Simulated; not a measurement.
## LiScS$_{2}$: consecutive steps of a trajectory

Method: DFT PBEsol, scalar-relativistic, plane waves, PAW. Settings: plane waves to 420 eV, k-mesh 3×3×2 (shifted by 0.0, 0.0, 0.5 steps), Fermi–Dirac smearing 0.1 eV. The mesh is coarse. No spin polarisation.

16 atoms, starting at 1.04 times the perfect crystal's volume (space group R-3m, the cell as given, not relaxed at this level); Langevin thermostat at 1200 K (friction 0.02 fs⁻¹), fixed cell; 36 steps of 3 fs. The run is short and not equilibrated. The time step is on the long side.

Positions in Å, velocities in 0.01 Å/fs, forces in eV/Å; dE is the potential energy from the first frame shown.

```xyz
16
Lattice="-7.4789 0.0000 0.0000 -3.7395 6.4769 0.0000 -3.7395 2.1590 -6.1285" Properties=species:S:1:pos:R:3:v100:R:3:forces:R:3 pbc="T T T" time_fs=36.00 dE_eV=0.0000 T_K=1146
Li   -3.7230   -0.2835   -0.0210    0.1719   -1.9558    0.0841   -0.1639    0.2183    0.1726
Li   -6.3660    3.4046   -0.0433   -1.5874   -1.2708   -0.0850    0.6246   -0.2469    0.0834
Li   -0.3128    0.4968   -0.1872    1.2490    0.7197    0.2906    0.2177   -0.7179    0.6691
Li   -2.3665    2.9067    0.0119   -0.1399   -0.4252    0.3854    0.1932    0.2739    0.2678
Sc   -3.6274    4.3797   -2.9066    0.7031    0.2868    0.7047   -0.2116    0.1298   -0.7175
Sc   -1.8452    1.2644   -2.9007    0.1178    0.5995    0.3737   -0.9213   -0.7792   -1.6437
Sc   -7.4319    4.3996   -2.8947   -0.0098    0.5755    0.5123   -0.4283   -0.0311   -1.1728
Sc   -5.3995    1.0334   -3.2948    0.4585   -0.5573   -0.3102   -1.4036    0.4865    0.4763
S    -7.3298    6.6423   -4.4259    0.8248   -0.1920    0.6957    0.4291   -1.0220   -0.8032
S    -5.5688    3.3639   -4.3711   -1.3246    0.1488    0.1864   -0.4249   -0.2971   -0.4381
S   -11.3344    6.4159   -4.4450   -1.0243    0.3900    0.5497    0.2265    0.8798    0.2995
S    -9.4127    3.3730   -4.4101    0.9319    0.3536   -0.1253    0.6650   -0.2625   -0.1222
S    -7.6980    2.2335   -1.5878   -0.2901   -0.2255    0.1513    1.2822    0.9062    0.6331
S    -9.2926    5.5701   -1.6732    0.2811    0.5979   -0.5963    0.0076   -0.0051    0.6197
S    -3.8590    2.2008   -1.7141    0.1128    0.6330    0.4389    0.1481   -0.2853    0.8783
S    -5.5623    5.3282   -1.5746   -0.4025    0.5495    0.7192   -0.2404    0.7526    0.7975
16
Lattice="-7.4789 0.0000 0.0000 -3.7395 6.4769 0.0000 -3.7395 2.1590 -6.1285" Properties=species:S:1:pos:R:3:v100:R:3:forces:R:3 pbc="T T T" time_fs=39.00 dE_eV=0.0899 T_K=1035
Li   -3.7128   -0.3366   -0.0200    0.5142   -1.5683   -0.0058   -0.1374    0.2947    0.2103
Li   -6.4140    3.3672   -0.0415   -1.5999   -1.2045    0.2297    0.6811   -0.1641    0.1804
Li   -0.2673    0.5057   -0.1621    1.7716   -0.1236    1.3794    0.1520   -0.7054    0.6723
Li   -2.3694    2.9003    0.0162   -0.0523   -0.0111   -0.0874    0.1945    0.2351    0.3083
Sc   -3.6100    4.3919   -2.8874    0.4486    0.5207    0.5662   -0.4990   -0.0040   -0.8662
Sc   -1.8388    1.2834   -2.8909    0.3031    0.6606    0.2818   -1.1045   -0.8916   -1.6960
Sc   -7.4334    4.4170   -2.8814   -0.0818    0.5827    0.3754   -0.2125   -0.1636   -1.2614
Sc   -5.3903    1.0176   -3.2975    0.1553   -0.4850    0.1294   -1.3770    0.8088    0.3806
S    -7.3044    6.6337   -4.4051    0.8684   -0.3743    0.6846    0.3321   -0.9499   -0.8646
S    -5.6083    3.3659   -4.3658   -1.2937   -0.0183    0.1688   -0.1580   -0.3594   -0.3506
S   -11.3653    6.4185   -4.4287   -1.0313   -0.2161    0.5341    0.4002    0.7925    0.2242
S    -9.3871    3.3870   -4.4158    0.7710    0.5809   -0.2536    0.4402   -0.2254   -0.0359
S    -7.7012    2.2278   -1.5866    0.0809   -0.1496   -0.0623    1.4057    1.0072    0.7577
S    -9.2842    5.5849   -1.6914    0.2742    0.3869   -0.6020   -0.0611   -0.0082    0.8803
S    -3.8537    2.2137   -1.7022    0.2388    0.2269    0.3491    0.0530   -0.3036    0.7197
S    -5.5724    5.3438   -1.5515   -0.2690    0.4847    0.8195   -0.1093    0.6369    0.7408
16
Lattice="-7.4789 0.0000 0.0000 -3.7395 6.4769 0.0000 -3.7395 2.1590 -6.1285" Properties=species:S:1:pos:R:3:v100:R:3:forces:R:3 pbc="T T T" time_fs=42.00 dE_eV=0.1436 T_K=930
Li   -3.7022   -0.3759   -0.0084    0.1996   -1.0358    0.7780   -0.1274    0.3575    0.2294
Li   -6.4502    3.3334   -0.0438   -0.8048   -1.0264   -0.3608    0.7464   -0.0627    0.3014
Li   -0.2349    0.5034   -0.1115    0.3761   -0.0112    1.9759    0.1021   -0.6051    0.5807
Li   -2.3628    2.8982    0.0277    0.4910   -0.1340    0.8536    0.1796    0.2040    0.3179
Sc   -3.5976    4.4110   -2.8721    0.3707    0.7483    0.4543   -0.7072   -0.1902   -0.9136
Sc   -1.8314    1.3024   -2.8846    0.1819    0.6087    0.1355   -1.2416   -0.9571   -1.6685
Sc   -7.4342    4.4328   -2.8724    0.0331    0.4635    0.2237   -0.0014   -0.2598   -1.3056
Sc   -5.3887    1.0089   -3.2904   -0.0410   -0.0865    0.3386   -1.2216    1.0195    0.2368
S    -7.2787    6.6244   -4.3855    0.8334   -0.2410    0.6263    0.1312   -0.8126   -0.8614
S    -5.6425    3.3657   -4.3571   -0.9765    0.0030    0.4138    0.0701   -0.4144   -0.3139
S   -11.3916    6.4173   -4.4110   -0.7157    0.1282    0.6438    0.5562    0.7288    0.1240
S    -9.3604    3.3984   -4.4216    0.9945    0.1833   -0.1270    0.2195   -0.1863    0.0408
S    -7.6924    2.2275   -1.5882    0.5118    0.1235   -0.0418    1.4405    0.9146    0.8742
S    -9.2705    5.5936   -1.7064    0.6377    0.1908   -0.3880   -0.1676    0.0021    1.1296
S    -3.8446    2.2226   -1.6895    0.3628    0.3686    0.4920   -0.0107   -0.2613    0.5754
S    -5.5842    5.3602   -1.5238   -0.5110    0.6074    1.0258    0.0320    0.5231    0.6528
16
Lattice="-7.4789 0.0000 0.0000 -3.7395 6.4769 0.0000 -3.7395 2.1590 -6.1285" Properties=species:S:1:pos:R:3:v100:R:3:forces:R:3 pbc="T T T" time_fs=45.00 dE_eV=0.1653 T_K=964
Li   -3.6944   -0.3999    0.0104    0.3187   -0.5593    0.4817   -0.1289    0.4005    0.2309
Li   -6.4734    3.3048   -0.0443   -0.7265   -0.8612    0.3535    0.8027    0.0487    0.4267
Li   -0.2201    0.4993   -0.0559    0.6041   -0.2412    1.7076    0.0718   -0.5040    0.4680
Li   -2.3503    2.8971    0.0543    0.3335    0.0525    0.9119    0.1519    0.1927    0.2746
Sc   -3.5883    4.4329   -2.8602    0.2449    0.7082    0.3380   -0.8042   -0.3377   -0.8808
Sc   -1.8293    1.3221   -2.8819   -0.0370    0.7021    0.0510   -1.2178   -0.9473   -1.5223
Sc   -7.4297    4.4477   -2.8687    0.2762    0.5334    0.0201    0.1361   -0.3199   -1.2439
Sc   -5.3913    1.0101   -3.2775   -0.1315    0.1672    0.5143   -1.0336    1.1175    0.1150
S    -7.2536    6.6177   -4.3645    0.8299   -0.1971    0.7708   -0.1264   -0.6654   -0.8549
S    -5.6717    3.3701   -4.3446   -0.9604    0.2878    0.4194    0.3021   -0.4857   -0.3224
S   -11.4165    6.4238   -4.3934   -0.9381    0.3064    0.5249    0.7275    0.6159    0.0324
S    -9.3293    3.3990   -4.4281    1.0675   -0.1394   -0.3040   -0.0130   -0.0874    0.1148
S    -7.6764    2.2318   -1.5878    0.5499    0.1595    0.0702    1.3598    0.7267    0.8833
S    -9.2497    5.6037   -1.7133    0.7408    0.4858   -0.0641   -0.3308   -0.0170    1.2700
S    -3.8315    2.2288   -1.6770    0.5059    0.0473    0.3381   -0.0693   -0.1619    0.4715
S    -5.5940    5.3737   -1.4902   -0.1339    0.2834    1.2064    0.1721    0.4244    0.5372
16
Lattice="-7.4789 0.0000 0.0000 -3.7395 6.4769 0.0000 -3.7395 2.1590 -6.1285" Properties=species:S:1:pos:R:3:v100:R:3:forces:R:3 pbc="T T T" time_fs=48.00 dE_eV=0.1956 T_K=926
Li   -3.6759   -0.4065    0.0214    0.9109    0.1229    0.2511   -0.1433    0.4263    0.2424
Li   -6.4970    3.2776   -0.0328   -0.8401   -0.9301    0.4345    0.8510    0.1443    0.5138
Li   -0.1973    0.4861    0.0034    0.9067   -0.6167    2.2176    0.0470   -0.4004    0.3439
Li   -2.3433    2.9018    0.0797    0.1309    0.2634    0.7684    0.1437    0.1833    0.2286
Sc   -3.5807    4.4524   -2.8517    0.2576    0.5847    0.2320   -0.8542   -0.4229   -0.8155
Sc   -1.8293    1.3387   -2.8838    0.0403    0.4044   -0.1696   -1.0802   -0.8813   -1.2999
Sc   -7.4216    4.4657   -2.8680    0.2616    0.6623    0.0359    0.2241   -0.3919   -1.0877
Sc   -5.3973    1.0159   -3.2625   -0.2635    0.2226    0.4862   -0.8830    1.2025    0.0108
S    -7.2318    6.6104   -4.3405    0.6093   -0.2833    0.8272   -0.3838   -0.5270   -0.8877
S    -5.7019    3.3755   -4.3358   -1.0474    0.0688    0.1696    0.5345   -0.5634   -0.3364
S   -11.4460    6.4340   -4.3829   -1.0152    0.3676    0.1751    0.9115    0.4800   -0.0150
S    -9.3036    3.3946   -4.4361    0.6402   -0.1450   -0.2294   -0.2082    0.0374    0.1779
S    -7.6590    2.2355   -1.5861    0.6016    0.0771    0.0405    1.2271    0.5358    0.8186
S    -9.2298    5.6208   -1.7150    0.5755    0.6497   -0.0490   -0.4973   -0.1080    1.3420
S    -3.8147    2.2304   -1.6652    0.6120    0.0654    0.4437   -0.1505   -0.0386    0.3773
S    -5.5946    5.3831   -1.4532    0.0933    0.3430    1.2546    0.2618    0.3241    0.3868
16
Lattice="-7.4789 0.0000 0.0000 -3.7395 6.4769 0.0000 -3.7395 2.1590 -6.1285" Properties=species:S:1:pos:R:3:v100:R:3:forces:R:3 pbc="T T T" time_fs=51.00 dE_eV=0.2315 T_K=1035
Li   -3.6530   -0.4058    0.0291    0.6120   -0.0665    0.2659   -0.1644    0.4442    0.2551
Li   -6.5176    3.2455   -0.0126   -0.5197   -1.1904    0.9221    0.8955    0.2385    0.5808
Li   -0.1655    0.4590    0.0606    1.2096   -1.1699    1.5701    0.0160   -0.3051    0.2202
Li   -2.3397    2.9042    0.1002    0.1145   -0.1071    0.5902    0.1619    0.1783    0.1949
Sc   -3.5700    4.4672   -2.8473    0.4527    0.4032    0.0670   -0.9327   -0.4569   -0.7062
Sc   -1.8293    1.3481   -2.8889   -0.0346    0.2306   -0.1626   -0.8694   -0.7609   -0.9702
Sc   -7.4152    4.4851   -2.8695    0.1680    0.6293   -0.1321    0.3125   -0.4707   -0.8135
Sc   -5.4028    1.0231   -3.2490   -0.0986    0.2623    0.4115   -0.7812    1.2948   -0.0312
S    -7.2133    6.6001   -4.3177    0.6140   -0.3975    0.6937   -0.6081   -0.3826   -0.9425
S    -5.7353    3.3812   -4.3258   -1.1639    0.3088    0.4972    0.7775   -0.6489   -0.3643
S   -11.4719    6.4483   -4.3788   -0.7073    0.5747    0.0944    1.0847    0.3164   -0.0222
S    -9.2876    3.3886   -4.4421    0.4201   -0.2518   -0.1646   -0.3471    0.1585    0.2188
S    -7.6395    2.2375   -1.5804    0.6913    0.0454    0.3311    1.0197    0.3490    0.6530
S    -9.2152    5.6398   -1.7111    0.3971    0.6080    0.3095   -0.6220   -0.2125    1.3595
S    -3.7961    2.2314   -1.6458    0.6228    0.0037    0.8431   -0.2417    0.0587    0.2172
S    -5.5876    5.3954   -1.4086    0.3749    0.4698    1.7087    0.2989    0.1993    0.1506
16
Lattice="-7.4789 0.0000 0.0000 -3.7395 6.4769 0.0000 -3.7395 2.1590 -6.1285" Properties=species:S:1:pos:R:3:v100:R:3:forces:R:3 pbc="T T T" time_fs=54.00 dE_eV=0.2745 T_K=964
Li   -3.6446   -0.4163    0.0269   -0.0546   -0.6300   -0.4073   -0.1639    0.4711    0.2776
Li   -6.5128    3.2161    0.0155    0.8341   -0.7607    0.9514    0.8902    0.2915    0.5766
Li   -0.1225    0.4247    0.1156    1.6513   -1.0991    2.0735   -0.0281   -0.2256    0.1081
Li   -2.3308    2.9092    0.1169    0.4893    0.4391    0.5194    0.1930    0.1593    0.1686
Sc   -3.5574    4.4804   -2.8473    0.3889    0.4750   -0.0648   -1.0321   -0.4648   -0.5589
Sc   -1.8308    1.3536   -2.8952   -0.0551    0.1386   -0.2462   -0.5838   -0.6180   -0.5631
Sc   -7.4148    4.5053   -2.8714   -0.1351    0.7109    0.0170    0.4485   -0.5922   -0.5067
Sc   -5.4066    1.0331   -3.2353   -0.1528    0.4030    0.5012   -0.7152    1.3731   -0.0348
S    -7.1943    6.5919   -4.2974    0.6430   -0.1452    0.6538   -0.8343   -0.2591   -1.0143
S    -5.7663    3.3858   -4.3111   -0.8936   -0.0082    0.4796    1.0019   -0.7106   -0.4039
S   -11.4910    6.4671   -4.3790   -0.5562    0.6731   -0.1032    1.2478    0.1182   -0.0020
S    -9.2792    3.3795   -4.4452    0.1318   -0.3515   -0.0395   -0.4340    0.2997    0.2383
S    -7.6194    2.2380   -1.5690    0.6375   -0.0170    0.4205    0.8044    0.2136    0.4649
S    -9.1996    5.6573   -1.6980    0.6358    0.5553    0.5596   -0.7753   -0.2939    1.3050
S    -3.7754    2.2302   -1.6253    0.7563   -0.0762    0.5157   -0.3387    0.1629    0.0644
S    -5.5772    5.4084   -1.3618    0.3242    0.3880    1.3987    0.3196    0.0746   -0.1199
```

**Question.** What is the next frame? The thermostat's random kicks make it one of many possible.

**Answer.**
```xyz
16
Lattice="-7.4789 0.0000 0.0000 -3.7395 6.4769 0.0000 -3.7395 2.1590 -6.1285" Properties=species:S:1:pos:R:3:v100:R:3:forces:R:3 pbc="T T T" time_fs=57.00 dE_eV=0.3559 T_K=962
Li   -3.6405   -0.4268    0.0065    0.3290   -0.0701   -0.9396   -0.1714    0.4905    0.3379
Li   -6.4856    3.1958    0.0419    0.9681   -0.5887    0.7972    0.8374    0.3109    0.5124
Li   -0.0806    0.3901    0.1797    1.1261   -1.1939    2.1788   -0.0753   -0.1621   -0.0036
Li   -2.3202    2.9195    0.1386    0.2237    0.2373    0.9214    0.2225    0.1267    0.1339
Sc   -3.5425    4.4920   -2.8504    0.5982    0.3014   -0.1324   -1.1320   -0.4413   -0.4138
Sc   -1.8322    1.3631   -2.9028   -0.0268    0.4951   -0.2485   -0.2822   -0.5277   -0.1841
Sc   -7.4134    4.5216   -2.8752    0.2328    0.3751   -0.2567    0.5653   -0.7030   -0.2311
Sc   -5.4119    1.0465   -3.2202   -0.1986    0.4912    0.5056   -0.6464    1.4115   -0.0637
S    -7.1716    6.5889   -4.2782    0.8579   -0.0526    0.6212   -1.0945   -0.1824   -1.0966
S    -5.7875    3.3811   -4.2956   -0.5111   -0.3063    0.5480    1.1575   -0.6977   -0.4561
S   -11.5084    6.4835   -4.3831   -0.5970    0.4075   -0.1690    1.4090   -0.0699    0.0298
S    -9.2739    3.3641   -4.4486    0.2214   -0.6629   -0.1929   -0.4744    0.4864    0.2361
S    -7.6037    2.2408   -1.5562    0.4020    0.2016    0.4279    0.6649    0.1246    0.3466
S    -9.1825    5.6761   -1.6872    0.4959    0.6965    0.1573   -0.9253   -0.4047    1.2417
S    -3.7530    2.2285   -1.6113    0.7331   -0.0321    0.4117   -0.4360    0.2727   -0.0061
S    -5.5694    5.4140   -1.3165    0.1990   -0.0156    1.6053    0.3811   -0.0345   -0.3834
```

Wall time of the runs with 16 atoms in the input: PBEsol single point, 2.5 s; PBEsol dynamics run, 87 s. They ran on 4 threads (processor not recorded). Launch command: `dft run input.yaml --threads 4 --pin off --max-ram 5120MiB --backend cpu --events-out ev --progress --plain --runs-dir out`. This isn't a like-for-like benchmark. The program was a development build.
